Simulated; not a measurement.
# In2Te3: from the listed structure to its properties, part 2 of 2

This session takes In2Te3 and sets out to relax cell and atoms, compute bands, density of states and charges and compare with the cell as listed.

DFT PBE, scalar-relativistic, plane waves, PAW. Earlier steps stand in the parts before.

### 5 Checking the result

This run ends as converged, with warnings (symmetry narrowed by mesh). Its log warns: «crystal.symmetry: narrowed to the stabiliser of the k-point mesh — unitary ops 12 → 2; excluded 10 operations that carry a point of the 9×8×10 mesh (shift [0, 0 ...»

The suspect setting: kpoints.mp_grid.grid is [9, 8, 10]. The mesh has lower symmetry than the crystal, so equivalent directions are sampled differently.

To undo it: set kpoints.mp_grid.grid to [9, 9, 9].

| run | ending | energy change | pressure (GPa) | gap (eV) | force (eV/Å) | cycles | time |
| --- | --- | --- | --- | --- | --- | --- | --- |
| step 3 | converged | 0 | 0.0 | 0.00 | 0.00 | - | 68 s |
| altered | converged | -1.0 meV/atom | 0.0 | 0.00 | 0.00 | - | 4.5 min |

Changing the k-point mesh moves the energy by -1.0 meV/atom, and the final volume goes from 159.61 to 159.26 Å³. Sampling errors of the energy have no fixed sign. The relaxations can also end on different shapes, since the mesh sets the symmetry kept.

### 6 Electronic structure at the relaxed geometry

The input, input.yaml:

```yaml
crystal:
  lattice:
    - [2.1711328829, 1.2535041544, 9.7746437661]
    - [-2.1711328829, 1.2535041544, 9.7746437661]
    - [0.0, -2.5070083088, 9.7746437661]
  atoms:
    - { symbol: In, position: [0.5996353935, 0.5996353935, 0.5996353935] }
    - { symbol: In, position: [0.4003646065, 0.4003646065, 0.4003646065] }
    - { symbol: Te, position: [0.2148728647, 0.2148728647, 0.2148728647] }
    - { symbol: Te, position: [0.7851271353, 0.7851271353, 0.7851271353] }
    - { symbol: Te, position: [0.0, 0.0, 0.0] }
basis:
  ecutwfc: 420
kpoints:
  mp_grid: { grid: [9, 9, 9] }
  band_path:
    path:
      - [[0.0, 0.0, 0.0], [0.5, 0.5, 0.5], [0.8223696, 0.1776304, 0.5]]
      - [[0.5, -0.1776304, 0.1776304], [0.5, 0.0, 0.0], [0.0, 0.0, 0.0], [0.3388152, -0.3388152, 0.0]]
      - [[0.6611848, 0.0, 0.3388152], [0.5, 0.0, 0.5], [0.0, 0.0, 0.0]]
    npoints: 14
hamiltonian:
  xc: pbe
scf:
  occupations: { method: gaussian, width: 0.1 }
  n_extra_bands: 12
output:
  forces: true
  stress: true
  eigenvalues: true
  populations: true
  dos: { projected: true, de: 0.02, nscf_kmesh: { grid: [14, 14, 14] } }
  bader: true
  write_density: true
  write_potential: true
  elf: true
  volumetric_format: npy
```

Launch:

```
dft run input.yaml --threads 1 --pin off --max-ram 2560MiB --backend cpu --events-out ev --progress --plain --runs-dir out
```

The log of the run:

```text
Warning: RAYON_NUM_THREADS=1 ignored (pool sized by the plan → 1); use --threads N
basis.fft_grid_basis auto: the FFT boxes are laid along the combinations [[1, -1, 0], [0, 1, 0], [0, -1, 1]] of the cell's own vectors, 4.342, 10.091 and 4.342 Å long. The dense box has 30×72×30 points. Along the cell's own vectors, as sized, it would have 72×72×72, 5.76 times as many. Of the 12 symmetry operations that the crystal satisfies within crystal.symmetry.tolerance (time reversal apart; of a slab, those that keep its plane) the dense box along the cell's own vectors carries 12, and the one as laid loses 8 of those. basis.fft_grid_basis: typed keeps the cell's own vectors: state it where this run's energies or levels are differenced outside the engine with another run's, or held beside a run that keeps those vectors. Those combinations have planes normal to reciprocal vector 3, as the cell's own vectors have. Each planar average written beside output.write_density, output.write_potential has a row for each plane of the box: 30. The volumetric files lie along those combinations, not along the cell's own vectors: a cube or XSF file states them, and fields.json those of NumPy files.
scf.n_extra_bands = 12 over 37 filled bands (N_el = 74.0): the run solves 49 bands
[... 9 set-up lines as earlier in the session ...]
Crystal: 5 atoms, lattice volume = 159.612 Å³
Basis set: ecut = 420 eV, 3147 PW (Γ), FFT grids on a1−a2, a2, −a2+a3, exchange–correlation on 60×144×60 points (8 copies of the dense FFT grid, shifted against one another)
Bands: 49, of which v1, the nominal top of the filled ones, is band 37 counted from 1 (36 counted from 0)
[... 2 set-up lines as earlier in the session ...]
k-points: 85 of 729
[... 8 set-up lines as earlier in the session ...]
SCF iter   1: F=—  HF=-32136.802962 eV  |F-HF|=—  |Δ(HF+E_count)|=         —  Δρ=1.34e-3  dr2=7.41e-3  ethr=1.77e-3  ⟨swp⟩=7.6  Hψ=18073  notcnv=0  defer=184
preconditioner: auto → LDOS  [metal: Δε(μ)=0.045 eV  Ē_g=13.960 eV  σ=0.100 eV  W_gap=0.25  n_scr=42 (ndim 8)  ℏωp=19.5 eV  f_vac=0.022  D(μ)=1.52/eV (n_scr^D=4)  β→1.0]
SCF iter   2: F=—  HF=-32136.799198 eV  |F-HF|=—  |Δ(HF+E_count)|=   3.76e-3  Δρ=1.07e-3  dr2=2.14e-3  ethr=1.00e-5  ⟨swp⟩=2.0  Hψ=7496  notcnv=0  defer=203
SCF iter   3: F=—  HF=-32136.798373 eV  |F-HF|=—  |Δ(HF+E_count)|=   8.25e-4  Δρ=2.60e-4  dr2=2.00e-4  ethr=2.89e-6  ⟨swp⟩=2.0  Hψ=6420  notcnv=0  defer=203
SCF iter   4: F=—  HF=-32136.798333 eV  |F-HF|=—  |Δ(HF+E_count)|=   3.96e-5  Δρ=8.05e-5  dr2=8.35e-6  ethr=2.70e-7  ⟨swp⟩=2.0  Hψ=6496  notcnv=0  defer=203
SCF iter   5: F=—  HF=-32136.798329 eV  |F-HF|=—  |Δ(HF+E_count)|=   4.57e-6  Δρ=1.63e-5  dr2=3.52e-7  ethr=1.13e-8  ⟨swp⟩=2.0  Hψ=6494  notcnv=0  defer=203
SCF iter   6: F=-32136.798329 eV  HF=-32136.798329 eV  |F-HF|=3.23e-8  |Δ(HF+E_count)|=   2.64e-7  Δρ=5.12e-6  dr2=5.27e-8  ethr=1.35e-10  ⟨swp⟩=16.9  Hψ=34778  notcnv=0
SCF 1 converged in 6 iterations: F = -32136.798329 eV  dr2 = 5.27e-8
NSCF: frozen V_eff on 101 k-points
NSCF: frozen V_eff on 288 k-points
SCF converged after 6 iterations
Free energy (F): -32136.798329 eV
Harris-Foulkes:  -32136.798329 eV  (|F-HF|=3.23e-8)
Internal energy: -32136.791137 eV  (E = F + TS)
E sigma→0 (E₀):  -32136.794733 eV
Entropy (-TS):   -0.007192 eV (-1.438 meV/atom)
Fermi energy:    8.261586 eV
--- Per-component energies (eV) ---
  E_band       = -877.272526
  E_kinetic    = 1024.608722
  E_local      = -6269.473149  (includes V_loc(G=0)·N_el)
  E_nonlocal   = -195.571985
  E_hartree    = 3410.140620
  E_xc         = -801.566869
  E_vxc        = -508.531146  (∫ρ·V_xc dr)
  E_paw        = -22298.103057  (= ΣΔE_a)
  E_vpaw       = -1748.592884  (= ΣTr[D̂ρ^β])
  E_aug_tail   = -0.000497  (compensation charges beyond the density's cutoff)
  E_ewald      = -7006.824922
  E_smearing   = -0.007192  (= −TS)
  E_closure    = 0.000000  (closes the sum)
  Σ components = -32136.798329   (vs F -32136.798329, Δ=0.00e0)
--- Forces (eV/Å), atoms counted from 1 ---
  atom   1  In     0.00000000     0.00000000     0.00154054
  atom   2  In     0.00000000    -0.00000000    -0.00154054
  atom   3  Te     0.00000000     0.00000000    -0.00107192
  atom   4  Te    -0.00000000    -0.00000000     0.00107192
  atom   5  Te     0.00000000    -0.00000000    -0.00000000
  max |Σ_I F_I| component: 8.67e-19 eV/Å
--- Stress (GPa, compression-positive) ---
       -0.011035       0.000000       0.000000
        0.000000      -0.011035      -0.000000
        0.000000      -0.000000      -0.005131
  P = ⅓ Tr σ = -0.0091 GPa (-0.091 kbar)
--- Band table (eV; the first three rows and the last of 85) ---
  k-point 0: bands = ["-28.1379", "-28.1379", "-28.1287", "-28.1287", "-28.1250", "-28.0557", "-28.0557", "-28.0524", "-28.0518", "-28.0508", "-28.0508", "-28.0494", "-28.0494", "-28.0481", "-28.0481", "-6.1753", "-6.1753", "-6.1675", "-6.1675", "-6.1410", "-6.1389", "-6.1140", "-6.1140", "-6.1087", "-6.1087", "-3.5913", "-2.6660", "-2.5881", "3.2610", "4.1403", "7.4608", "7.4608", "7.5176", "7.5176", "7.9184", "7.9184", "8.2436", "8.5085", "10.5024", "10.6466", "11.5031", "11.5031", "12.2282", "12.9704", "12.9704", "14.5701", "15.1527", "15.1527", "15.6132"]
  k-point 1: bands = ["-28.1378", "-28.1377", "-28.1287", "-28.1287", "-28.1249", "-28.0557", "-28.0557", "-28.0523", "-28.0520", "-28.0508", "-28.0507", "-28.0494", "-28.0492", "-28.0481", "-28.0480", "-6.1907", "-6.1784", "-6.1734", "-6.1656", "-6.1369", "-6.1352", "-6.1150", "-6.1122", "-6.1102", "-6.1070", "-3.4985", "-2.6129", "-2.4835", "3.2537", "4.1370", "6.5549", "6.8981", "7.0451", "7.2123", "7.6405", "7.8195", "8.4391", "9.4282", "9.9220", "11.2508", "11.7965", "11.9089", "12.4970", "12.9595", "13.2209", "14.0472", "14.5305", "15.1697", "15.5179"]
  k-point 2: bands = ["-28.1378", "-28.1373", "-28.1289", "-28.1287", "-28.1247", "-28.0556", "-28.0556", "-28.0524", "-28.0518", "-28.0507", "-28.0506", "-28.0493", "-28.0488", "-28.0481", "-28.0478", "-6.2270", "-6.2041", "-6.1701", "-6.1616", "-6.1315", "-6.1280", "-6.1162", "-6.1114", "-6.1061", "-6.1017", "-3.2330", "-2.4324", "-2.2494", "3.1231", "3.9967", "5.6096", "5.8418", "6.4353", "6.6065", "7.1161", "7.9521", "8.3476", "8.9592", "10.2212", "11.5190", "12.3549", "12.4362", "12.8153", "13.1210", "13.2068", "14.4482", "14.4644", "15.5732", "16.0905"]
  k-point 84: bands = ["-28.1378", "-28.1377", "-28.1287", "-28.1287", "-28.1249", "-28.0557", "-28.0557", "-28.0523", "-28.0520", "-28.0508", "-28.0507", "-28.0494", "-28.0492", "-28.0481", "-28.0480", "-6.1901", "-6.1791", "-6.1733", "-6.1657", "-6.1366", "-6.1356", "-6.1150", "-6.1122", "-6.1102", "-6.1069", "-3.2792", "-3.1722", "-2.0903", "2.7310", "4.9488", "6.4589", "6.8129", "7.1834", "7.3106", "7.4421", "7.5853", "8.0323", "9.7947", "10.1956", "11.1044", "11.6751", "11.8472", "12.6157", "12.9584", "13.2970", "14.0995", "14.5032", "15.0333", "15.5662"]
--- Löwdin populations: 5 sites ---
  site symbol       q [e]
     0     In     12.9983
     1     In     12.9983
     2     Te     15.9597
     3     Te     15.9597
     4     Te     15.9624
  spilling = 0.001644 (of n_electrons = 74.000000)
--- Bader charges: 5 sites ---
  site symbol  charge [e]  shift [e]
     0     In      0.7248     0.0001
     1     In      0.7248     0.0001
     2     Te     -0.4278     0.0001
     3     Te     -0.4278     0.0001
     4     Te     -0.5941     0.0000
  estimated error of the sums over rays = 4.9e-4 e
```

It took 86 s on 1 thread of AMD EPYC 9R45 (Zen 5), shared host; peak memory 1.4 GiB.

By site:

| atom | Löwdin electrons | Bader charge (e) | Bader volume (Å³) |
| --- | --- | --- | --- |
| In1 | 13.00 | +0.72 | 22.2 |
| In2 | 13.00 | +0.72 | 22.2 |
| Te3 | 15.96 | -0.43 | 39.0 |
| Te4 | 15.96 | -0.43 | 39.0 |
| Te5 | 15.96 | -0.59 | 37.3 |

bands.tsv at the labelled points (eV, zero at the Fermi level; the bands nearest the Fermi level):

```tsv
point	band 34	band 35	band 36	band 37	band 38	band 39	band 40	band 41
Γ	-0.74	-0.34	-0.34	-0.02	0.25	2.24	2.38	3.24
T	-0.62	-0.62	-0.44	-0.44	1.50	1.75	2.45	3.54
H2	-2.88	-2.07	-1.22	-0.59	0.78	1.58	3.80	4.40
H0	-2.88	-2.07	-1.22	-0.59	0.78	1.58	3.80	4.40
L	-2.06	-1.92	-0.92	-0.85	-0.33	1.70	2.90	3.78
Γ	-0.74	-0.34	-0.34	-0.02	0.25	2.24	2.38	3.24
S0	-2.92	-1.87	-1.43	-0.53	0.76	1.53	3.79	4.77
S2	-2.92	-1.87	-1.43	-0.53	0.76	1.53	3.79	4.77
F	-2.41	-1.29	-0.85	-0.70	0.07	1.47	2.91	3.65
Γ	-0.74	-0.34	-0.34	-0.02	0.25	2.24	2.38	3.24
```

Counts of states by energy window (eV from the Fermi level), total and by projection:

```
from  to  total  In 5s  In 5p  Te 5p
  -8  -7   0.00   0.00   0.00   0.00
  -7  -6   0.00   0.00   0.00   0.00
  -6  -5   2.98   1.43   0.07   1.30
  -5  -4   1.07   0.36   0.09   0.49
  -4  -3   2.19   0.10   0.59   1.42
  -3  -2   3.93   0.10   0.84   2.88
  -2  -1   4.23   0.11   0.71   3.28
  -1   0   3.59   0.10   0.30   3.09
   0   1   1.54   0.38   0.20   0.88
   1   2   2.38   0.84   0.20   1.21
   2   3   0.24   0.04   0.09   0.06
   3   4   3.34   0.04   2.04   0.51
   4   5   4.34   0.07   2.05   0.79
   5   6   4.25   0.04   1.63   0.77
```

Below -8 eV lie 56 or so more states.

Axes a, b and c in the maps are those of this run's conventional cell (a, b, c = 4.342, 4.342, 29.324 Å).

Density in a lattice plane of the grid's cell (edges 4.34 and 29.32 Å, at 0.000 of the third edge), which holds In and Te.

Ten even steps from '0' (0.01 e/Å³) to '9' (17.55 e/Å³):
```
000000
000000
000000
400000
000000
000000
000000
710001
000000
000000
000000
710001
000000
000000
000000
400000
000000
000000
000000
910001
```
Columns run along the first of these edges and rows up along the second, over one cell in 6 and 20 even steps from the bottom left corner. Atoms in the plane (fractional): In at (0.00, 0.60), In at (0.00, 0.40), Te at (0.00, 0.21), Te at (0.00, 0.79), Te at (0.00, 0.00).

ELF in the same plane.

Values, 12 rows by 6 columns:
```
0.02 0.08 0.36 0.42 0.36 0.08
0.69 0.46 0.10 0.17 0.10 0.46
0.47 0.61 0.37 0.20 0.37 0.61
0.07 0.17 0.59 0.64 0.59 0.17
0.06 0.25 0.36 0.41 0.36 0.25
0.01 0.02 0.09 0.15 0.09 0.02
0.06 0.25 0.36 0.41 0.36 0.25
0.07 0.17 0.59 0.64 0.59 0.17
0.47 0.61 0.37 0.20 0.37 0.61
0.69 0.46 0.10 0.17 0.10 0.46
0.02 0.08 0.36 0.42 0.36 0.08
0.38 0.37 0.57 0.07 0.57 0.37
```
Columns run along the first of these edges and rows up along the second, over one cell in 6 and 12 even steps from the bottom left corner. Atoms in the plane (fractional): In at (0.00, 0.60), In at (0.00, 0.40), Te at (0.00, 0.21), Te at (0.00, 0.79), Te at (0.00, 0.00).

Both are smooth fields of the valence electrons: close to the nuclei they are not physical.

Outside the cores ELF peaks at 0.72 beside Te, off the lines to its neighbours, 1.3 Å from Te; 0.70 on the Te–In line, 1.3 Å from Te.

### 7 Changing settings: dr2_threshold 1.0e-09

The input, input.yaml:

```yaml
crystal:
  lattice:
    - [2.1711328829, 1.2535041544, 9.7746437661]
    - [-2.1711328829, 1.2535041544, 9.7746437661]
    - [0.0, -2.5070083088, 9.7746437661]
  atoms:
    - { symbol: In, position: [0.5996353935, 0.5996353935, 0.5996353935] }
    - { symbol: In, position: [0.4003646065, 0.4003646065, 0.4003646065] }
    - { symbol: Te, position: [0.2148728647, 0.2148728647, 0.2148728647] }
    - { symbol: Te, position: [0.7851271353, 0.7851271353, 0.7851271353] }
    - { symbol: Te, position: [0.0, 0.0, 0.0] }
basis:
  ecutwfc: 420
kpoints:
  mp_grid: { grid: [9, 9, 9] }
hamiltonian:
  xc: pbe
scf:
  occupations: { method: gaussian, width: 0.1 }
  convergence: { dr2_threshold: 1.0e-09 }
output:
  forces: true
  eigenvalues: true
  stress: true
```

Launch:

```
dft run input.yaml --threads 1 --pin off --max-ram 2560MiB --backend cpu --events-out ev --progress --plain --runs-dir out
```

The log of the run, cut to the lines that bear on the results:

```text
Warning: output.stress: scf.convergence.dr2_threshold = 1e-9 eV is looser than the 5e-10 eV advised for a printed stress (1e-10 eV for each atom of the cell: 5). What an SCF threshold leaves in a stress goes as its square root, and in the free energy as the threshold itself, and one [...]
Warning: RAYON_NUM_THREADS=1 ignored (pool sized by the plan → 1); use --threads N
[...]
[... 3 set-up lines as earlier in the session ...]
[...]
Entropy (-TS):   -0.007191 eV (-1.438 meV/atom)
Fermi energy:    8.261557 eV
[...]
--- Forces (eV/Å), atoms counted from 1 ---
  atom   1  In     0.00000000     0.00000000     0.00150341
  atom   2  In     0.00000000    -0.00000000    -0.00150341
  atom   3  Te     0.00000000     0.00000000    -0.00107973
  atom   4  Te     0.00000000    -0.00000000     0.00107973
  atom   5  Te    -0.00000000     0.00000000     0.00000000
[...]
--- Stress (GPa, compression-positive) ---
       -0.011092       0.000000       0.000000
        0.000000      -0.011092      -0.000000
        0.000000      -0.000000      -0.005091
  P = ⅓ Tr σ = -0.0091 GPa (-0.091 kbar)
--- Band table (eV; the first three rows and the last of 85) ---
[...]
```

Wall time 13 s (1 thread of AMD EPYC 9R45 (Zen 5), shared host); peak memory 0.74 GiB.

| run | ending | energy change | pressure (GPa) | gap (eV) | force (eV/Å) | cycles | time |
| --- | --- | --- | --- | --- | --- | --- | --- |
| step 6 | converged | 0 | 0.0 | 0.00 | 0.00 | 6 | 86 s |
| variant | converged | 0.0 meV/atom | 0.0 | 0.00 | 0.00 | 7 | 13 s |

Same state: the changed convergence setting leaves the energy within 0.5 meV/atom.

### 8 The cell as listed, for comparison

The input, input.yaml:

```yaml
crystal:
  lattice:
    - [2.1740986131, 1.2552164195, 9.7890239315]
    - [-2.1740986131, 1.2552164195, 9.7890239315]
    - [0.0, -2.5104328391, 9.7890239315]
  atoms:
    - { symbol: In, position: [0.599292, 0.599292, 0.599292] }
    - { symbol: In, position: [0.400708, 0.400708, 0.400708] }
    - { symbol: Te, position: [0.214486, 0.214486, 0.214486] }
    - { symbol: Te, position: [0.785514, 0.785514, 0.785514] }
    - { symbol: Te, position: [0.0, 0.0, 0.0] }
basis:
  ecutwfc: 420
kpoints:
  mp_grid: { grid: [9, 9, 9] }
hamiltonian:
  xc: pbe
scf:
  occupations: { method: gaussian, width: 0.1 }
output:
  forces: true
  stress: true
  eigenvalues: true
  populations: true
```

Launch:

```
dft run input.yaml --threads 1 --pin off --max-ram 2560MiB --backend cpu --events-out ev --progress --plain --runs-dir out
```

The log of the run, cut to the lines that bear on the results:

```text
Warning: RAYON_NUM_THREADS=1 ignored (pool sized by the plan → 1); use --threads N
[...]
[... 4 set-up lines as earlier in the session ...]
[...]
Crystal: 5 atoms, lattice volume = 160.283 Å³
[...]
--- Stress (GPa, compression-positive) ---
       -0.227334       0.000000       0.000000
        0.000000      -0.227334       0.000000
        0.000000       0.000000      -0.328885
  P = ⅓ Tr σ = -0.2612 GPa (-2.612 kbar)
--- Band table (eV; the first three rows and the last of 85) ---
[...]
--- Löwdin populations: 5 sites ---
  site symbol       q [e]
     0     In     12.9970
     1     In     12.9970
     2     Te     15.9596
     3     Te     15.9596
     4     Te     15.9663
  spilling = 0.001630 (of n_electrons = 74.000000)
```

Run time: 14 s. Hardware: 1 thread of AMD EPYC 9R45 (Zen 5), shared host; peak memory 0.72 GiB.

Site by site:

| atom | Löwdin electrons |
| --- | --- |
| In1 | 13.00 |
| In2 | 13.00 |
| Te3 | 15.96 |
| Te4 | 15.96 |
| Te5 | 15.97 |

### 9 Changed: mixing.algorithm anderson, mixing.beta 0.2, mixing.ndim 2

input.yaml, as its differences from that of step 8:

```diff
@@ -19,6 +19,6 @@
   occupations: { method: gaussian, width: 0.1 }
+  mixing: { algorithm: anderson, beta: 0.2, ndim: 2 }
 output:
   forces: true
+  eigenvalues: true
   stress: true
-  eigenvalues: true
-  populations: true
```

Launch:

```
dft run input.yaml --threads 1 --pin off --max-ram 2560MiB --backend cpu --events-out ev --progress --plain --runs-dir out
```

The log of the run, cut to the lines that bear on the results:

```text
Warning: RAYON_NUM_THREADS=1 ignored (pool sized by the plan → 1); use --threads N
[...]
[... 4 set-up lines as earlier in the session ...]
[...]
Crystal: 5 atoms, lattice volume = 160.283 Å³
[...]
  atom   2  In     0.00000000     0.00000000    -0.02297255
  atom   3  Te    -0.00000000    -0.00000000     0.03931599
  atom   4  Te    -0.00000000     0.00000000    -0.03931599
  atom   5  Te    -0.00000000     0.00000000     0.00000000
[...]
--- Stress (GPa, compression-positive) ---
       -0.227350       0.000000       0.000000
        0.000000      -0.227350       0.000000
        0.000000       0.000000      -0.328861
  P = ⅓ Tr σ = -0.2612 GPa (-2.612 kbar)
--- Band table (eV; the first three rows and the last of 85) ---
[...]
```

Wall time 15 s (1 thread of AMD EPYC 9R45 (Zen 5), shared host); peak memory 0.73 GiB.

| run | ending | energy change | pressure (GPa) | gap (eV) | force (eV/Å) | cycles | time |
| --- | --- | --- | --- | --- | --- | --- | --- |
| step 8 | converged | 0 | -0.3 | 0.00 | 0.04 | 6 | 14 s |
| variant | converged | 0.0 meV/atom | -0.3 | 0.00 | 0.04 | 12 | 15 s |

With the changed mixing the energy agrees within 0.5 meV/atom. Cost: 12 SCF cycles against 6.

### 10 Atoms relaxed in the listed cell

input.yaml, as its differences from that of step 8:

```diff
@@ -23,2 +23,5 @@
   eigenvalues: true
-  populations: true
+relax:
+  adjacent_minimum: "off"
+  f_tol: 0.01
+  max_steps: 40
```

Launch:

```
dft run input.yaml --threads 1 --pin off --max-ram 2560MiB --backend cpu --events-out ev --progress --plain --runs-dir out
```

The log of the run, cut to the lines that bear on the results:

```text
[...]
relax step   3: F+E_penalty+E_count = -32136.79801553 eV  Δ(F+E_penalty+E_count) = -9.373e-4 eV  max|allowed force component| = 4.211e-3 eV/Å  Δτ_max = 0.0160 Å  (5 SCF iters, accepted)
SCF converged after 5 iterations
Free energy (F): -32136.798016 eV
[...]
E sigma→0 (E₀):  -32136.794419 eV
Entropy (-TS):   -0.007192 eV (-1.438 meV/atom)
Fermi energy:    8.199721 eV
[...]
  atoms:
    - { symbol: In, position: [0.5996742861072016, 0.5996742861072016, 0.5996742861072015] }
    - { symbol: In, position: [0.40032571389279853, 0.40032571389279853, 0.4003257138927985] }
    - { symbol: Te, position: [0.2150296018499597, 0.2150296018499597, 0.2150296018499597] }
    - { symbol: Te, position: [0.7849703981500404, 0.7849703981500404, 0.7849703981500403] }
    - { symbol: Te, position: [2.3628143631191125e-20, 2.3628143631191098e-20, 2.362814363147466e-20] }
```

Run time: 39 s. Hardware: 1 thread of AMD EPYC 9R45 (Zen 5), shared host; peak memory 0.76 GiB.

### 11 Results

The summary covers parts 1 to 2. Changes of volume or cell count from the first structure of part 1.

| quantity | value |
| --- | --- |
| relaxed cell (conventional) | a = 4.342 Å, b = 4.342 Å, c = 29.324 Å, α = 90.00°, β = 90.00°, γ = 120.00° |
| space group (0.01 Å) | R-3m (No. 166) |
| volume | 31.92 Å³/atom |
| formation energy (elements from runs with the same settings, not shown) | -0.25 eV/atom |
| gap | none (metal) |
| states at the Fermi level | 1.17 per eV per cell |
| Bader charges | In +0.72, Te -0.59 to -0.43 e |
| listed cell | 0.2 meV/atom above the relaxed cell, -0.3 GPa, gap none (metal) |
| listed cell, atoms relaxed | 0.1 meV/atom above the relaxed cell, -0.2 GPa, gap none (metal) |
| step 4, run with mp_grid.grid [9, 8, 10] (against step 3) | converged; not a sound result |
| step 7, run with dr2_threshold 1.0e-09 (against step 6) | 0.0 meV/atom |
| step 9, run with mixing.algorithm anderson, mixing.beta 0.2, mixing.ndim 2 (against step 8) | 0.0 meV/atom |

What this shows: The volume hardly moved (-0.4 %). There is no gap at this level. Of the projected weight within 0.25 eV of the Fermi level, the largest part is Te 5p (77 %). Bader charges reach 0.7 e, so charge transfer in this metal is moderate. Held at the listed cell, the crystal is under -0.2 GPa and lies 0.1 meV/atom higher. Spin-orbit coupling is left out, which matters for the bands of Te.
